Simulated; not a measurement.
## Stationary points along a deformation path in Al3Ni2

These are results of DFT PBE, scalar-relativistic, plane waves, PAW, not measurements. Cutoff 420 eV, Γ-centred 15×15×12 k-points, Gaussian smearing of 0.15 eV. No spin polarisation. A magnetic state may lie lower. Energies are free energies at this smearing, counted from the undisturbed cell; pressure is positive in compression.

The starting cell (relaxed at this level):

```
Al Ni
1.0
     4.04274    0.00000    0.00000
    -2.02137    3.50112    0.00000
     0.00000    0.00000    4.90537
Al Ni
3 2
Direct
  0.00000 0.00000 0.00000
  0.33333 0.66667 0.64762
  0.66667 0.33333 0.35238
  0.33333 0.66667 0.14658
  0.66667 0.33333 0.85342
```

At fixed volume and fractional coordinates, lengths along (0.000, 0.000, 1.000) are scaled against those across it; ρ is that ratio over its starting value. V = 13.886 Å³/atom. Δσ is the stress along the axis less the mean stress across it (compression positive).

```csv
ρ,ΔE (meV/atom),Δσ (GPa),space group
0.850,201.5,46.45,P-3m1
0.920,48.7,20.87,P-3m1
1.000,0.0,0.38,P-3m1
1.100,49.5,-16.86,P-3m1
1.200,161.0,-26.34,P-3m1
```

Q: How does the stress give the slope of the energy, and where is the energy stationary?

A: Along the path d ln(length) is 2/3 d ln ρ on the axis and −1/3 d ln ρ across it, so dE/d ln ρ = −(2/3) V Δσ: the energy falls with ρ where Δσ is positive. Δσ vanishes or changes sign between ρ = 1.000 and 1.100, a minimum (near 1.00 by linear interpolation). Pairs of stationary points between two samples would go unseen, and could change a minimum read from distant neighbours into a maximum.

Q: Integrate that slope from ρ = 1 to 1.200 by the trapezoid rule.

A: With V/N in Å³ and 1 eV/Å³ = 160.2 GPa the slopes at ρ = 1.000, 1.100, 1.200 are -22, 974, 1522 meV/atom per unit of ln ρ. The steps add 45.4 + 108.6 = 154.0 meV/atom, against 161.0 from the energies; the trapezoid rule misses the curvature of the slope within each step.

Forces appear on the atoms along this scan, and letting them relax would lower the energy and soften the response. In a metal these slopes depend on the k mesh and the smearing.

Timing: 5 of the runs behind this (PBE single point; inputs of 5 atoms) took 28 to 34 s of wall time each (median 31 s), on one thread (processor not recorded). The program was a development build.
